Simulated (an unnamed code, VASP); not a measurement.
## One calculation of InGaP2, two programs

Contents of INCAR:

```
SYSTEM = InGaP2
PREC     = Accurate       ! precision mode
ENCUT    = 520            ! plane-wave cutoff, eV
EDIFF    = 1E-6           ! SCF threshold, eV
ISMEAR   = 0              ! smearing method
SIGMA    = 0.1            ! smearing width, eV
LREAL    = .False.        ! projectors in reciprocal space
LASPH    = .True.         ! aspherical terms in the spheres
NELM     = 100            ! most SCF steps
ALGO     = Fast           ! electronic algorithm
ISIF     = 2              ! what is computed and relaxed
LWAVE    = .False.        ! write WAVECAR
LCHARG   = .False.        ! write CHGCAR
GGA      = PS             ! functional
NBANDS   = 26             ! bands
```

The input KPOINTS:

```
Automatic mesh
0
Gamma
  6 6 6
  0 0 0
```

POSCAR

```
InGaP2
1.0
    2.0273717651      1.1705036343      6.6343427726
   -2.0273717651      1.1705036343      6.6343427726
    0.0000000000     -2.3410072687      6.6343427726
In Ga P
1 1 2
Direct
    0.5002470000      0.5002470000      0.5002470000
    0.0002190000      0.0002190000      0.0002190000
    0.1195750000      0.1195750000      0.1195750000
    0.6299580000      0.6299580000      0.6299580000
```

Input for the unnamed code:

```yaml
crystal:
  lattice:
    - [2.0273717651, 1.1705036343, 6.6343427726]
    - [-2.0273717651, 1.1705036343, 6.6343427726]
    - [0.0, -2.3410072687, 6.6343427726]
  atoms:
    - { symbol: In, position: [0.500247, 0.500247, 0.500247] }
    - { symbol: Ga, position: [0.000219, 0.000219, 0.000219] }
    - { symbol: P, position: [0.119575, 0.119575, 0.119575] }
    - { symbol: P, position: [0.629958, 0.629958, 0.629958] }
basis:
  ecutwfc: 420
kpoints:
  mp_grid: { grid: [6, 6, 6] }
hamiltonian:
  xc: pbesol
scf:
  occupations: { method: gaussian, width: 0.1 }
output:
  forces: true
  stress: true
  eigenvalues: true
```

The cell comes from a database or a generator and needn't be the stable form of this composition.

Alike in both runs: task single point; functional PBEsol; k mesh 6 × 6 × 6; occupations gaussian, width 0.1 eV; no spin polarisation.

|  | VASP | unnamed code |
| --- | --- | --- |
| version | VASP 6.6.1 | unnamed code |
| potentials or method | VASP PAW PBE potentials, release 64 (In_d, Ga_d, P) | scalar-relativistic, plane waves, PAW |
| plane-wave cutoff (eV) | 520 | 420 |
| valence electrons in the cell | 36 | 36 |

```csv
,VASP,unnamed code,unnamed code less VASP
gap on the k mesh at the Fermi level (eV),0.48,0.48,+0.001
least direct gap on the mesh (eV),0.48,0.48,+0.001
pressure (GPa),-2.6,-2.6,+0.02
largest component of the traceless stress (GPa),0.07,0.06,-0.009
rms of the force components (eV/Å),0.019,0.019,+0.0001
```

Atom by atom the forces differ by 0.002 eV/Å (rms over components). The functional is the same, so the differences come from potentials, cutoffs and numerics.

Caveats: the PAW data sets were made with another functional, which shifts forces and pressure a little (VASP); spin-orbit coupling is left out, which moves the levels of the heavy elements. A k mesh can miss the band edges. As with any semilocal functional, this PBEsol gap is likely too small.

Cost of the runs:

- unnamed code: 5.5 s of wall time on 1 thread of an Arm Neoverse V2, started by `dft run input.yaml --threads 1 --pin off --max-ram 2560MiB --backend cpu --events-out ev --progress --plain --runs-dir out`.

Each time is that of a single run on a host shared with other jobs, which can slow it. A run may also have computed things that aren't shown. The unnamed code was a development build.
